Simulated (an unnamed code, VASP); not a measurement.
**Cu2O (Cuprite) in VASP and in the unnamed code**

Contents of INCAR:

```
SYSTEM = Cu2O
PREC = Accurate
ENCUT = 520
EDIFF = 1E-6
ISMEAR = 0
SIGMA = 0.012
LREAL = .FALSE.
LASPH = .TRUE.
NELM = 80
ALGO = Normal
ISIF = 2
LWAVE = .FALSE.
LCHARG = .FALSE.
GGA = PE
NBANDS = 37
```

Contents of KPOINTS:

```
Automatic mesh
0
G
  6 6 6
  0 0 0
```

The input POSCAR:

```
Cu2O
1.0
    4.2600000000      0.0000000000      0.0000000000
    0.0000000000      4.2600000000      0.0000000000
    0.0000000000      0.0000000000      4.2600000000
Cu O
4 2
Direct
    0.7500000000      0.2500000000      0.7500000000
    0.7500000000      0.7500000000      0.2500000000
    0.2500000000      0.7500000000      0.7500000000
    0.2500000000      0.2500000000      0.2500000000
    0.5000000000      0.5000000000      0.5000000000
    0.0000000000      0.0000000000      0.0000000000
```

The input input.yaml:

```yaml
crystal:
  lattice:
    - [4.26, 0.0, 0.0]
    - [0.0, 4.26, 0.0]
    - [0.0, 0.0, 4.26]
  atoms:
    - { symbol: Cu, position: [0.75, 0.25, 0.75] }
    - { symbol: Cu, position: [0.75, 0.75, 0.25] }
    - { symbol: Cu, position: [0.25, 0.75, 0.75] }
    - { symbol: Cu, position: [0.25, 0.25, 0.25] }
    - { symbol: O, position: [0.5, 0.5, 0.5] }
    - { symbol: O, position: [0.0, 0.0, 0.0] }
hamiltonian:
  xc: pbe
  pseudopotentials: { kind: paw }
kpoints:
  mp_grid: { grid: [6, 6, 6] }
scf:
  occupations: { method: gaussian, width: 0.012 }
output:
  forces: true
  stress: true
  eigenvalues: true
  write_density: true
  write_potential: true
  elf: true
  volumetric_format: npy
```

Alike in both runs: task single point; functional PBE; k mesh 6 × 6 × 6; occupations gaussian, width 0.012 eV; no spin polarisation.

|  | VASP | unnamed code |
| --- | --- | --- |
| version | VASP 6.6.1 | unnamed code |
| potentials or method | VASP PAW PBE potentials, release 64 (Cu, O) | unnamed-code PAW |
| plane-wave cutoff (eV) | 520 | 420 |
| valence electrons in the cell | 56 | 88 |

|  | VASP | unnamed code | unnamed code less VASP |
| --- | --- | --- | --- |
| gap on the k mesh at the Fermi level (eV) | 0.54 | 0.53 | -0.005 |
| least direct gap on the mesh (eV) | 0.54 | 0.53 | -0.005 |
| pressure (GPa) | 4.1 | 3.2 | -0.90 |

The two sets of potentials don't hold the same shells in valence.

Caveats: the pressure holds a Pulay correction of +0.4 GPa for the finite cutoff (unnamed code). A k mesh can miss the band edges. As with any semilocal functional, this PBE gap is likely too small.

Cost of the runs:

- unnamed code: 6.1 s of wall time on 2 threads of an Intel Xeon at 2.5 GHz (Skylake/Cascade Lake), started by `dft run input.yaml --threads 2 --pin off --max-ram 5632MiB --backend cpu --events-out ev --progress --plain --runs-dir out`.

Each time is that of a single run on a shared host, so it is rough. A run may also have computed things that aren't shown. The unnamed code was a development build.
